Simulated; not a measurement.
**LuNiC2: the effect of functional**

LuNiC2:

```
Lu Ni C
1.0
     3.44770    0.00000    0.00000
     0.00000    2.22836    2.95700
     0.00000   -2.22836    2.95700
Lu Ni C
1 1 2
Direct
  0.00000 0.99823 0.99823
  0.50000 0.38891 0.38891
  0.50000 0.54479 0.85307
  0.50000 0.85307 0.54479
```

The cell is a database's computed one.

Alike in all runs:

| Property | Result |
| --- | --- |
| Program | unnamed code |
| Task | band structure |
| Potentials or basis | built-in PAW |
| k mesh | 6 × 6 × 6 |
| Occupations | fermi-dirac, width 0.05 eV |
| Spin | collinear spin, ferromagnetic start |
| Starting moments | [0.0, 1.0, 0.0, 0.0] μB |

```tsv
functional	cutoff	pressure (GPa)	largest force (eV/Å)
LDA	420 eV (not typed: the program's choice for these potentials)	-8.1	0.11
PBE	420 eV (not typed: the program's choice for these potentials)	4.3	0.04
PBEsol	420 eV (not typed: the program's choice for these potentials)	-2.4	0.14
RPBE	420 eV (not typed: the program's choice for these potentials)	?	?
revPBE	420 eV (not typed: the program's choice for these potentials)	7.5	0.12
BLYP	420 eV (not typed: the program's choice for these potentials)	11.0	0.28
r2SCAN	500 eV (not typed: the program's choice for these potentials)	0.7	0.12
```

Question: What does the run with functional RPBE give?

Answer: Pressure 8.7 GPa; largest force 0.14 eV/Å.

Caveats: the starting moments weren't kept; the PAW data sets come from PBE, with cores solved anew for the run's functional, which leaves a small shift of forces and pressure (some runs); the magnetic or orbital state may not be the lowest (some runs).

Wall times with 4 atoms in the input: RPBE band structure, 30 s; PBEsol band structure, 31 s; BLYP band structure, 31 s; PBE band structure, 31 s; LDA band structure, 39 s; revPBE band structure, 40 s; r2SCAN band structure, 85 s. They ran on 2 threads of Arm Neoverse V2. Launch command: `dft run input.yaml --threads 2 --pin off --max-ram 5632MiB --backend cpu --events-out ev --progress --plain --runs-dir out`. This isn't a like-for-like benchmark. The hosts were shared, and the program was a development build.
